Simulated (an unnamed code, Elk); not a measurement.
## Deep levels in ZnSe

```xyz
2
Lattice="0.0000 2.8338 2.8338 2.8338 0.0000 2.8338 2.8338 2.8338 0.0000" Properties=species:S:1:pos:R:3 pbc="T T T"
Zn    0.0000    0.0000    0.0000
Se    4.2507    4.2507    4.2507
```

Atom numbers follow the list: Zn1, Se2.

The cell is COD entry 9008857, as deposited and not checked against the literature; nothing was relaxed.

These are results of DFT, PBE, all-electron APW+lo, Dirac cores, scalar-relativistic bands (Elk 11.2.3 with local patches), not measurements.

The runs use a Γ-centred 7×7×7 k mesh, Fermi–Dirac smearing of 0.0272 eV, R·Kmax = 8 on the mean sphere radius, lmax = 10, no spin polarisation; the unnamed code's LAPW agrees with Elk's plain run of this crystal within 0.15 eV in the gap (where the two part, Elk's levels and gaps are left out).

Levels are Kohn–Sham eigenvalues in eV below the valence-band top. Cores are solved by the Dirac equation on point nuclei, without Breit or QED terms; the bands are scalar-relativistic. These are initial-state values: measured binding energies are usually larger (except deep s levels of the heaviest atoms), while splittings and shifts carry over better.

Zn1 (sphere radius 2.13 bohr, 28.38 e inside): 1s 9519.4, 2s 1153.95, 2p1/2 1015.73, 2p3/2 991.85, 3s 125.20
Se2 (sphere radius 2.13 bohr, 31.73 e inside): 1s 12494.8, 2s 1600.21, 2p1/2 1434.87, 2p3/2 1393.11, 3s 207.17, 3p1/2 150.63, 3p3/2 144.76

Task: What are the spin–orbit splittings of the core shells of Zn1?

Result: 2p 23.9 eV.

Shifts from these values (positive: deeper below the valence-band top) under changes of the run:

| change | Zn1 1s (eV) | Zn1 3s (eV) | Se2 1s (eV) | Se2 3p3/2 (eV) |
| --- | --- | --- | --- | --- |
| functional PBEsol | -8.49 | -0.32 | ? | -0.18 |
| volume scaled by 0.97 | +0.06 | +0.08 | +0.05 | +0.06 |
| volume scaled by 1.03 | -0.06 | -0.07 | -0.05 | -0.06 |
| functional LDA | ? | -0.77 | -21.56 | -0.39 |
| volume scaled by 0.96 | +0.09 | +0.11 | +0.07 | +0.09 |
| volume scaled by 0.99 | +0.02 | +0.03 | +0.02 | +0.02 |
| volume scaled by 1.02 | -0.04 | -0.05 | -0.03 | -0.04 |
| volume scaled by 1.06 | -0.10 | -0.13 | -0.09 | -0.11 |
| volume scaled by 0.94 | +0.14 | +0.17 | +0.11 | +0.13 |
| volume scaled by 0.98 | +0.04 | +0.05 | +0.03 | +0.04 |
| volume scaled by 1.01 | -0.02 | -0.02 | -0.02 | -0.02 |
| volume scaled by 1.04 | -0.07 | -0.09 | -0.06 | -0.08 |

Task: Fill in "Zn1 1s (eV)" for the row "functional LDA".

Result: -18.66.

Task: Give the missing entry: row "functional PBEsol", column "Se2 1s (eV)".

Result: -9.73.

Wall times with 2 atoms in the input: unnamed code, 39 s, on one thread of Arm Neoverse N1 or Arm Neoverse V1 (where recorded). Each time covers all that its run computed. Some hosts were shared, so the times are rough. The unnamed code was a development build.
